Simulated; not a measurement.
## ¹⁷O NMR of the central transition in SiO2

Cell: a Materials Project structure (computed, not necessarily an observed phase).

Space group Ama2 (No. 40); a = 8.2771, b = 8.8087, c = 4.9620 Å.

```csv
site,Wyckoff,site symmetry,x,y,z
Si,8c,1,0.9373,0.1642,0.5045
O5,4a,..2,0.0000,0.0000,0.6034
O6,8c,1,0.5433,0.7833,0.2486
O7,4b,m..,0.2500,0.8438,0.4174
```

One atom of each set is listed; the run and its k-mesh use a cell of 12 atoms with edges of 8.28, 5.06, 5.06 Å.

All values are calculated (DFT, PBE, plane waves and PAW (field gradients read without the response of the frozen cores, which leaves them typically 4 to 6 % off), scalar-relativistic, 420 eV cutoff, Γ-centred 3×6×6 k-points, Fermi–Dirac smearing 0.02 eV), not measured.

¹⁷O has I = 5/2 and Q = -25.58 mb (Pyykkö 2018); at 23.5 T its Larmor frequency is ν₀ = 135.7 MHz. Only the quadrupole interaction is simulated: positions count from each site's isotropic chemical shift, and J coupling is left out, as are shift anisotropy and dipolar coupling, which fast spinning averages.

**Question.** Simulate the second-order pattern (fast magic-angle spinning, Gaussian broadening 0.2 kHz) of site O7 (2 Si at 1.61 Å, angle 148°).

**Answer.** The calculation gives C_Q = -6.00 MHz and η = 0.13, so ν_Q = 0.899 MHz and the centre of gravity lies at -11.8 ppm (-1.60 kHz).

```tsv
offset (kHz)	height
-4.157	0
-4.030	2
-3.902	5
-3.775	7
-3.648	7
-3.520	7
-3.393	7
-3.266	8
-3.138	8
-3.011	8
-2.884	8
-2.756	13
-2.629	35
-2.502	65
-2.374	84
-2.247	73
-2.120	59
-1.992	53
-1.865	50
-1.738	49
-1.610	49
-1.483	49
-1.356	51
-1.228	54
-1.101	58
-0.974	67
-0.846	86
-0.719	100
-0.592	83
-0.464	48
-0.337	11
-0.210	1
```

At O7 V_zz runs parallel to the line that joins its two neighbours (within 1°).

At this cell the principal stresses reach 5 GPa in size with PBE, which can matter for small gradients. The largest force is 0.3 eV/Å, so the atoms aren't at the calculated equilibrium and relaxing them would move these values.

Hardware: 1 thread of Intel Xeon Platinum 8488C (Sapphire Rapids) (x86_64; 16 cores open to the job, memory cap 3.0 GiB, no GPU), a shared host with a load of 0.2 a core. Wall time 15 s, CPU time 15 s, peak memory 0.51 GiB.
